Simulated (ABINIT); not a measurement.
# SiC (Moissanite 3C) (F-43m) in ABINIT: further runs

Runs on SiC (Moissanite 3C). Level: LDA. Tasks: single point.

Program: ABINIT 10.8.3 (patched build). These are calculated values, not measurements. Logs are shortened: lines on timing, memory, paths and dates and some standing lists are left out, and cuts for length are marked. The log counts tension as positive stress, the text compression.

**What was measured.**

From “Insight into the structural, elastic and electronic properties of a new orthorhombic 6O-SiC polytype”, 2020, pmc:7200658, for a bulk crystal of SiC: band gap 2.4 eV (indirect).

The results are compared with them further down.

## Step 1: The crystal as given

It takes space group F-43m (No. 216, cubic). Conventional cell: a = 4.358 Å, b = 4.358 Å, c = 4.358 Å, α = 90.00°, β = 90.00°, γ = 90.00°. Si (site symmetry -43m) has 4 C at 1.89 Å as nearest neighbours. C (site symmetry -43m) has 4 Si at 1.89 Å as nearest neighbours.

## Step 2: Single point, LDA

Input file run.abi:

```
pp_dirpath "./"
pseudos "Si.upf, C.upf"

acell 3.0815713524 3.0815713524 3.0815713524 Angstrom
rprim
     0.0000000000     0.7071067812     0.7071067812
     0.7071067812     0.0000000000     0.7071067812
     0.7071067812     0.7071067812     0.0000000000
ntypat 2
znucl 14 6
natom 2
typat 1 2
xcart
     0.0000000000     0.0000000000     0.0000000000
     6.1765698383     6.1765698383     6.1765698383

ecut 37.0

kptopt 1
ngkpt 8 8 8
nshiftk 1
shiftk 0.0 0.0 0.0

ixc 7

nband 8
occopt 3
tsmear 0.05 eV

nstep 100
tolvrs 1.0e-10

iomode 3
prtwf 0
prteig 0
prtebands 0
prtden 1
prtvha 1
prtvclmb 1
prtpot 1
prtelf 1
```

Potentials or basis: PseudoDojo NC SR LDA v0.4.1 standard.

Started as:

```
abinit run.abi > log 2>&1
```

run.abo:

```text
.Version 10.8.3 of ABINIT
 Symmetries : space group F-4 3 m (#216); Bravais cF (face-center cubic)
================================================================================
 Values of the parameters that define the memory need of the present run
     intxc =       0    ionmov =       0      iscf =       7    lmnmax =       6
     lnmax =       6     mgfft =      32  mpssoang =       3    mqgrid =    3001
     natom =       2  nloc_mem =       1    nspden =       1   nspinor =       1
    nsppol =       1      nsym =      24    n1xccc =    2501    ntypat =       2
    occopt =       3   xclevel =       1
       mpw =        1514          nfft =       32768          nkpt =          29
================================================================================
================================================================================

--------------------------------------------------------------------------------
------------- Echo of variables that govern the present computation ------------
--------------------------------------------------------------------------------
 -outvars: echo values of preprocessed input variables --------
            acell      5.8233258935E+00  5.8233258935E+00  5.8233258935E+00 Bohr
              amu      2.80855000E+01  1.20110000E+01
             ecut      3.70000000E+01 Hartree
              ixc           7
         kptrlatt        8    0    0      0    8    0      0    0    8
          kptrlen      4.65866071E+01
            natom           2
            nband           8
            ngfft          32      32      32
             nkpt          29
            nstep         100
             nsym          24
           ntypat           2
           occopt           3
        prtebands           0
           prteig           0
           prtelf           1
           prtpot           1
         prtvclmb           1
           prtvha           1
            prtwf           0
            rprim      0.0000000000E+00  7.0710678120E-01  7.0710678120E-01
                       7.0710678120E-01  0.0000000000E+00  7.0710678120E-01
                       7.0710678120E-01  7.0710678120E-01  0.0000000000E+00
          spgroup         216
           tolvrs      1.00000000E-10
           tsmear      1.83746611E-03 Hartree
            typat      1  2
           xangst      0.0000000000E+00  0.0000000000E+00  0.0000000000E+00
                       3.2685000001E+00  3.2685000001E+00  3.2685000001E+00
            xcart      0.0000000000E+00  0.0000000000E+00  0.0000000000E+00
                       6.1765698426E+00  6.1765698426E+00  6.1765698426E+00
             xred      0.0000000000E+00  0.0000000000E+00  0.0000000000E+00
                       7.5000000000E-01  7.5000000000E-01  7.5000000000E-01
            znucl       14.00000    6.00000

================================================================================

[... 104 lines left out ...]
force_length_stats: {min:   0.00000000E+00, max:   0.00000000E+00, mean:   0.00000000E+00, }
...

 Integrated electronic density in atomic spheres:
 ------------------------------------------------
 Atom  Sphere_radius  Integrated_density
    1        2.00000          1.94546505
    2        2.00000          4.20941694
================================================================================

 ----iterations are completed or convergence reached----

 Mean square residual over all n,k,spin=   27.909E-08; max=  40.743E-06
 reduced coordinates (array xred) for    2 atoms
       0.000000000000      0.000000000000      0.000000000000
       0.750000000000      0.750000000000      0.750000000000
 rms dE/dt=  0.0000E+00; max dE/dt=  0.0000E+00; dE/dt below (all hartree)
    1       0.000000000000      0.000000000000      0.000000000000
    2       0.000000000000      0.000000000000      0.000000000000

 cartesian coordinates (angstrom) at end:
    1      0.00000000000000     0.00000000000000     0.00000000000000
    2      3.26850000005054     3.26850000005054     3.26850000005054

 cartesian forces (hartree/bohr) at end:
    1     -0.00000000000000    -0.00000000000000    -0.00000000000000
    2     -0.00000000000000    -0.00000000000000    -0.00000000000000
 frms,max,avg= 0.0000000E+00 0.0000000E+00   0.000E+00  0.000E+00  0.000E+00 h/b

 cartesian forces (eV/Angstrom) at end:
    1     -0.00000000000000    -0.00000000000000    -0.00000000000000
    2     -0.00000000000000    -0.00000000000000    -0.00000000000000
 frms,max,avg= 0.0000000E+00 0.0000000E+00   0.000E+00  0.000E+00  0.000E+00 e/A
 length scales=  5.823325893479  5.823325893479  5.823325893479 bohr
              =  3.081571352400  3.081571352400  3.081571352400 angstroms
 Fermi (or HOMO) energy (hartree) =   0.28576   Average Vxc (hartree)=  -0.42137
 Eigenvalues (hartree) for nkpt=  29  k points:
 kpt#   1, nband=  8, wtk=  0.00195, kpt=  0.0000  0.0000  0.0000 (reduced coord)
  -0.30203    0.26116    0.26116    0.26116    0.49215    0.52586    0.52586    0.52586
      occupation numbers for kpt#   1
   2.00000    2.00000    2.00000    2.00000    0.00000    0.00000    0.00000    0.00000
 prteigrs : prtvol=0 or 1, do not print more k-points.

--- !EnergyTerms
iteration_state     : {dtset: 1, }
comment             : Components of total free energy in Hartree
kinetic             :  5.91848934518208E+00
hartree             :  1.15542773012394E+00
xc                  : -3.77802530531696E+00
Ewald energy        : -1.04656108773520E+01
psp_core            :  6.31415798579652E-01
local_psp           : -4.07529833700161E+00
non_local_psp       :  2.97225136806274E-01
internal            : -1.03163765089787E+01
'-kT*entropy'       : -1.21772296476051E-09
total_energy        : -1.03163765101964E+01
total_energy_eV     : -2.80722905877920E+02
band_energy         :  3.63837588724651E-01
...

 Cartesian components of stress tensor (hartree/bohr^3)
  sigma(1 1)=  1.77005126E-04  sigma(3 2)=  0.00000000E+00
  sigma(2 2)=  1.77005126E-04  sigma(3 1)=  0.00000000E+00
  sigma(3 3)=  1.77005126E-04  sigma(2 1)=  0.00000000E+00

-Cartesian components of stress tensor (GPa)         [Pressure= -5.2077E+00 GPa]
- sigma(1 1)=  5.20767061E+00  sigma(3 2)=  0.00000000E+00
- sigma(2 2)=  5.20767061E+00  sigma(3 1)=  0.00000000E+00
- sigma(3 3)=  5.20767061E+00  sigma(2 1)=  0.00000000E+00

== END DATASET(S) ==============================================================
================================================================================

 -outvars: echo values of variables after computation  --------
            acell      5.8233258935E+00  5.8233258935E+00  5.8233258935E+00 Bohr
           etotal     -1.0316376510E+01
            fcart     -0.0000000000E+00 -0.0000000000E+00 -0.0000000000E+00
                      -0.0000000000E+00 -0.0000000000E+00 -0.0000000000E+00
            rprim      0.0000000000E+00  7.0710678120E-01  7.0710678120E-01
                       7.0710678120E-01  0.0000000000E+00  7.0710678120E-01
                       7.0710678120E-01  7.0710678120E-01  0.0000000000E+00
           strten      1.7700512630E-04  1.7700512630E-04  1.7700512630E-04
                       0.0000000000E+00  0.0000000000E+00  0.0000000000E+00
           xangst      0.0000000000E+00  0.0000000000E+00  0.0000000000E+00
                       3.2685000001E+00  3.2685000001E+00  3.2685000001E+00
             xred      0.0000000000E+00  0.0000000000E+00  0.0000000000E+00
                       7.5000000000E-01  7.5000000000E-01  7.5000000000E-01
 Calculation completed.
```

Run time: 12 s. Hardware: 1 thread of Intel Xeon Platinum 8259CL at 2.50GHz (Skylake/Cascade Lake), shared host; peak memory 0.06 GiB.

Results:

* Free energy: -280.7229 eV
* Pressure: -5.2 GPa
* Band gap on the k mesh: 1.33 eV, indirect (least direct gap 4.53 eV)
* Valence electrons inside the program's atomic spheres: Si 1.95; C 4.21

Levels at points of the mesh, in eV from the valence-band top:
| k point | band 1 | band 2 | band 3 | band 4 | band 5 | band 6 | band 7 | band 8 |
| --- | --- | --- | --- | --- | --- | --- | --- | --- |
| (0.00, 0.00, 0.00) | -15.33 | 0.00 | 0.00 | 0.00 | 6.29 | 7.20 | 7.20 | 7.20 |
| (0.50, 0.00, 0.00) | -11.71 | -8.56 | -1.06 | -1.06 | 5.39 | 7.15 | 7.15 | 9.93 |
| (0.50, 0.50, 0.00) | -10.22 | -7.83 | -3.20 | -3.20 | 1.33 | 4.20 | 13.82 | 13.82 |

## Step 3: Single point, LDA

Edit run.abi of step 2 so:

```diff
@@ -1 +1,2 @@
+# Pseudopotentials
 pp_dirpath "./"
@@ -3,2 +4,3 @@
 
+# Structure
 acell 3.0815713524 3.0815713524 3.0815713524 Angstrom
@@ -16,4 +18,6 @@
 
+# Plane-wave basis
 ecut 37.0
 
+# k points
 kptopt 1
@@ -23,4 +27,6 @@
 
+# Exchange and correlation
 ixc 7
 
+# Bands and occupations
 nband 8
@@ -29,2 +35,3 @@
 
+# SCF cycle
 nstep 100
@@ -32,10 +39,8 @@
 
+# Output
 iomode 3
 prtwf 0
+prtden 0
 prteig 0
 prtebands 0
-prtden 1
-prtvha 1
-prtvclmb 1
-prtpot 1
-prtelf 1
+enunit 2
```

Potentials or basis: PseudoDojo NC SR LDA v0.4.1 standard.

Started as:

```
abinit run.abi > log 2>&1
```

Run time: 7.4 s. Hardware: 1 thread of Arm Neoverse V2, shared host; peak memory 0.06 GiB.

Results (log left out):

- Free energy: -280.7229 eV
- Pressure: -5.2 GPa
- Band gap on the k mesh: 1.33 eV, indirect (least direct gap 4.53 eV)
- Valence electrons inside the program's atomic spheres: Si 1.95; C 4.21

Levels at points of the mesh, in eV from the valence-band top:
| k point | band 1 | band 2 | band 3 | band 4 | band 5 | band 6 | band 7 | band 8 |
| --- | --- | --- | --- | --- | --- | --- | --- | --- |
| (0.00, 0.00, 0.00) | -15.33 | 0.00 | 0.00 | 0.00 | 6.29 | 7.20 | 7.20 | 7.20 |
| (0.50, 0.00, 0.00) | -11.71 | -8.56 | -1.06 | -1.06 | 5.39 | 7.15 | 7.15 | 9.93 |
| (0.50, 0.50, 0.00) | -10.22 | -7.83 | -3.20 | -3.20 | 1.33 | 4.20 | 13.82 | 13.82 |

(Part 1 of 2 ends here.)
